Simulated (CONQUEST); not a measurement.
Here is a CONQUEST 1.3 calculation.

Conquest_input

```
IO.Title AlAs
IO.Coordinates coords.dat
IO.FractionalAtomicCoords T
IO.Iprint 2
IO.Iprint_init 1
General.NumberOfSpecies 2
General.PseudopotentialType hamann
AtomMove.TypeOfRun static
AtomMove.FullStress T
Grid.GridCutoff 120
DM.SolutionMethod diagon
Diag.MPMesh T
Diag.GammaCentred T
Diag.MPMeshX 7
Diag.MPMeshY 7
Diag.MPMeshZ 5
Diag.kT 0.00183747
minE.SCTolerance 1e-6
SC.MaxIters 100
IO.AtomChargeOutput T
%block ChemicalSpeciesLabel
1 74.920 As
2 26.980 Al
%endblock
```

File coords.dat:

```
    7.5641769610     0.0000000000     0.0000000000
    0.0000000000     7.5641769610     0.0000000000
    0.0000000000     0.0000000000    10.6973616463
4
  0.4872125000   0.9977345000   0.7495565000 1 T T T
  0.9872125000   0.4977345000   0.2495565000 1 T T T
  0.4986945000   0.5044495000   0.4926635000 2 T T T
  0.9986945000   0.0044495000   0.9926635000 2 T T T
```

Potentials or basis: PseudoDojo NC PBE, SZP, grid cutoff 120 Ha.

Command:

```console
$ Conquest
```

Q: Predict the band gap on the k mesh.

A: 1.35 eV.

Q: Estimate the pressure.

A: 6.6 GPa.

Q: Predict the Mulliken charges.

A: As -0.37; Al +0.37 e.

Q: What does it give for the largest force?

A: 0.785 eV/Å.

Forces on the atoms (eV/Å):
```
As   0.579  0.258 -0.462
As   0.579  0.258 -0.462
Al  -0.576 -0.268  0.461
Al  -0.576 -0.268  0.461
```

Caveat: the atomic basis is small; the box holds several primitive cells, so bands are folded and the points are those of the box's own zone; an odd mesh through Γ misses points on the zone boundary, where band edges often lie; the basis of atomic orbitals isn't converged, which shifts pressures, moduli and gaps.

Time and hardware: the PBE single point behind this took 24 s of wall time on one thread of Intel Xeon Gold 6455B (Sapphire Rapids). The host was shared, so the time is rough.
